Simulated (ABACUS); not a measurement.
Crystal: NiH.

```xyz
2
Lattice="0.0000 1.8387 1.8387 1.8387 0.0000 1.8387 1.8387 1.8387 0.0000" Properties=species:S:1:pos:R:3 pbc="T T T"
Ni    0.0000    0.0000    0.0000
H     1.8387    1.8387    1.8387
```

The cell comes from a database or a generator and needn't be the stable form of this composition.

```yaml
Program: ABACUS 3.10.1
Task: single point
Functional: PBE
Potentials_or_basis: PseudoDojo NC SR 0.4.1 PBE standard
Cutoff: 1333 eV
Density_cutoff: 5333 eV
Basis: plane waves
k_mesh: 12 × 12 × 12
Occupations: fermi-dirac, width 0.05 eV
Spin: collinear spin, ferromagnetic start
Starting_moments: "[1.0, 0.0] μB"
```

On this cell: pressure 7.7 GPa; largest force zero by symmetry; net moment 0.00 μB per cell; band gap on the k mesh none (metal or under the smearing width).

The same run follows on a disturbed copy (atoms moved at random, drawn with an rms of 0.05 Å):

```
Ni H
1.0
     0.00000    1.83867    1.83867
     1.83867    0.00000    1.83867
     1.83867    1.83867    0.00000
Ni H
1 1
Cartesian
  0.0216 -0.0497 0.0373
  1.8192 1.8252 1.8524
```

Task: What changes?

Result: The energy (extrapolated to zero smearing) moves by +1.2 meV/atom; pressure 7.9 GPa; largest force 0.080 eV/Å; net moment 0.00 μB per cell; band gap on the k mesh none (metal or under the smearing width).

Forces on the atoms (eV/Å):
```
Ni  -0.056  0.049 -0.031
H    0.056 -0.049  0.031
```

Stress tensor (GPa, compression positive):
```
 7.94  0.01 -0.01
 0.01  7.87  0.01
-0.01  0.01  7.74
```

Cost: of two timed runs behind this (PBE single point; inputs of 2 atoms), the shorter took 5 s of wall time and the longer 78 s, on 4 MPI ranks of Intel Xeon Gold 6455B (Sapphire Rapids). Launch command: `OMP_NUM_THREADS=1 mpirun -np 4 abacus > log`. The hosts were shared with other jobs, which can slow a run.
